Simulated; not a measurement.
Ba2ZrO4 single point

Input file of the program:

```yaml
crystal:
  lattice:
    - [0.0, 4.230855, 0.0]
    - [4.230855, 0.0, 0.0]
    - [2.115427, 2.115427, -6.836083]
  atoms:
    - { symbol: O, position: [0.172, 0.172, 0.656] }
    - { symbol: O, position: [0.828, 0.828, 0.344] }
    - { symbol: Ba, position: [0.3524, 0.3524, 0.2952] }
    - { symbol: Ba, position: [0.6476, 0.6476, 0.7048] }
    - { symbol: Zr, position: [0.0, 0.0, 0.0] }
    - { symbol: O, position: [0.5, 0.0, 0.0] }
    - { symbol: O, position: [0.0, 0.5, 0.0] }
  symmetry: { tolerance: 0.0003 }
kpoints:
  mp_grid: { grid: [6, 6, 6], shift: [0, 0, 0] }
  band_path:
    path:
      - [0.0, 0.0, 0.0]
      - [0.5, 0.5, 0.5]
      - [0.5, 0.5, 0.25]
      - [0.0, 0.5, 0.0]
      - [0.0, 0.0, 0.0]
      - [0.0, 0.0, -0.5]
      - [0.0, 0.45212028, -0.27393986]
      - [0.0, 0.54787972, 0.27393986]
      - [0.0, 0.0, 0.0]
      - [0.5, 0.5, 0.5]
      - [0.45212028, 0.54787972, 0.5]
    npoints: 6
magnetization:
  spin_polarized: false
scf:
  occupations: { method: gaussian, width: 0.177 }
  lower_state_search: "off"
  max_iter: 200
hamiltonian:
  pseudopotentials: { kind: paw }
  xc: pbesol
basis:
  ecutwfc: 420
  fft_grid_basis: typed
output:
  forces: true
  stress: true
  eigenvalues: true
  bader: true
  populations: true
  elf: true
  write_potential: true
  volumetric_format: npy
  dos:
    e_range: [-12, 8]
    de: 0.05
    projected: { site_lists: { Ba: [Ba], O: [O], Zr: [Zr] } }
checkpoint:
  read: saved_state
```

The run starts from an earlier solution of this cell. 

Excerpt of what it printed:

```
Pseudopotentials: kind: paw
Pseudopotential: O, paw, valence charge 6, recommended cutoff 420 eV (normal), O.paw
Pseudopotential: Ba, paw, valence charge 10, recommended cutoff 420 eV (normal), Ba.paw
Pseudopotential: Zr, paw, valence charge 12, recommended cutoff 420 eV (normal), Zr.paw
Functional definition: PBEsol
  exchange = pbesol_x
  correlation = pbesol_c
Crystal: 7 atoms, lattice volume = 122.367 Å³
Basis set: ecut = 420 eV, 2363 PW (Γ), exchange–correlation on 60×60×100 points (8 copies of the dense FFT grid, shifted against one another)
Bands: 35, of which v1, the nominal top of the filled ones, is band 28 counted from 1 (27 counted from 0)
Symmetry: 16 space group operations
Space group: I4/mmm (ITA 139), of the structure as read, at distance tolerance 1.5e-3 Å
k-points: 30 of 216
Initial density: read from a saved state, or passed on in memory by an earlier SCF of this step, an earlier step, the calling program or the single point that the run made first
Functional: x = pbesol(κ = 0.804, μ = 0.1235), c = pbesol(β = 0.046)
Free energy (F): -18108.5795 eV
Harris-Foulkes:  -18108.5795 eV  (|F-HF|=1.01e-7)
Internal energy: -18108.5795 eV  (E = F + TS)
E sigma→0 (E₀):  -18108.5795 eV
Fermi energy:    9.6610 eV
--- Per-component energies (eV) ---
  E_band       = -165.9939
  E_kinetic    = 1365.4732
  E_local      = -2840.2966  (includes V_loc(G=0)·N_el)
  E_nonlocal   = 386.4901
  E_hartree    = 1027.9907
  E_xc         = -788.7022
  E_vxc        = -839.4938  (∫ρ·V_xc dr)
  E_paw        = -13787.1254  (= ΣΔE_a)
  E_vpaw       = -294.1570  (= ΣTr[D̂ρ^β])
  E_aug_tail   = 0.0097  (compensation charges beyond the density's cutoff)
  E_ewald      = -3473.0288
  E_core_change = 0.6097  (= ΣΔE_core)
  E_smearing   =  0.0000  (= −TS)
--- Forces (eV/Å), atoms counted from 1 ---
  atom   1  O      0.0000     0.0000    -2.2868
  atom   2  O      0.0000     0.0000     2.2868
  atom   3  Ba     0.0000     0.0000    -0.2121
  atom   4  Ba     0.0000     0.0000     0.2121
  atom   5  Zr     0.0000     0.0000     0.0000
  atom   6  O      0.0000     0.0000     0.0000
  atom   7  O      0.0000     0.0000     0.0000
--- Stress (GPa, compression-positive) ---
       -6.1865       0.0000       0.0000
        0.0000      -6.1865       0.0000
        0.0000       0.0000     -10.4082
  P = ⅓ Tr σ = -7.5937 GPa (-75.937 kbar)
```

Origin: a database entry at a rescaled volume. Caveats: forces this large suggest misplaced atoms in the database entry; atoms or cell far from equilibrium; wide smearing.

Time and hardware: the run behind this (7 atoms in its input) needed 59 s (wall time) on one thread (processor not recorded). The program was a development build.
